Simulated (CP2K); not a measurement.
Runs of CP2K 2026.2 on CoO. The structure is trigonal, space group R3m (No. 160). The conventional cell has a = 3.204 Å, b = 3.204 Å, c = 7.699 Å, α = 90.00°, β = 90.00°, γ = 120.00°. Around Co (site symmetry 3m) lie 4 O at 1.91 to 1.96 Å. O (site symmetry 3m) is surrounded by 4 Co at 1.91 to 1.96 Å. Measurements of this composition are mostly on another form, of space group No. 225.

```tsv
level	potentials or basis	smearing	EPS_DEFAULT	NGRIDS	points a segment of the path (NPOINTS)	bands added on the path	CUTOFF of the grids	pressure (GPa)	moment (μB)	largest force (eV/Å)
r2SCAN	POTENTIAL_UZH Co GTH-SCAN-q17, O GTH-SCAN-q6; TZVP-MOLOPT-SCAN-GTH basis	fermi-dirac 0.0259 eV	1.0E-9	4	6	4	1250 Ry	5.8	3.00	(a)
LDA	GTH_POTENTIALS Co GTH-PADE-q17, O GTH-PADE-q6; TZVP-MOLOPT-PBE-GTH basis	fermi-dirac 0.05 eV	1.0E-10	5	8	6	850 Ry	-13.1	2.94	(b)
PBEsol	POTENTIAL_UZH Co GTH-PBE-q17, O GTH-PBE-q6; TZVP-MOLOPT-PBE-GTH basis	fermi-dirac 0.05 eV	1.0E-10	4	10	6	850 Ry	-4.9	2.94	0.28
PBE	POTENTIAL_UZH Co GTH-PBE-q17, O GTH-PBE-q6; TZVP-MOLOPT-PBE-GTH basis	fermi-dirac 0.0259 eV	1.0E-9	4	6	6	850 Ry	3.1	2.91	0.32
```

Alike in all rows: task band structure; spin collinear, ferromagnetic start; cell as given; k mesh 10 × 10 × 10.

Question: Estimate the missing entries.

Answer: (a) 0.42; (b) 0.24.

Caveats: the basis of atomic orbitals isn't converged, which shifts pressures, moduli and gaps; a cell with one magnetic atom can't hold antiferromagnetic order, which such compounds often take; the potentials were made for another functional, which shifts forces and pressure (some runs).

Wall time of the runs with 2 atoms in the input: PBE band structure, 2 min; PBEsol band structure, 2.7 min; LDA band structure, 3.6 min; r2SCAN band structure, 4.8 min. They ran on one thread of Arm Neoverse V2. Launch command: `OMP_NUM_THREADS=1 cp2k.psmp -i coo_bands.inp -o coo_bands.out`. Each time covers all that its run computed. The hosts were shared, so the times are rough.
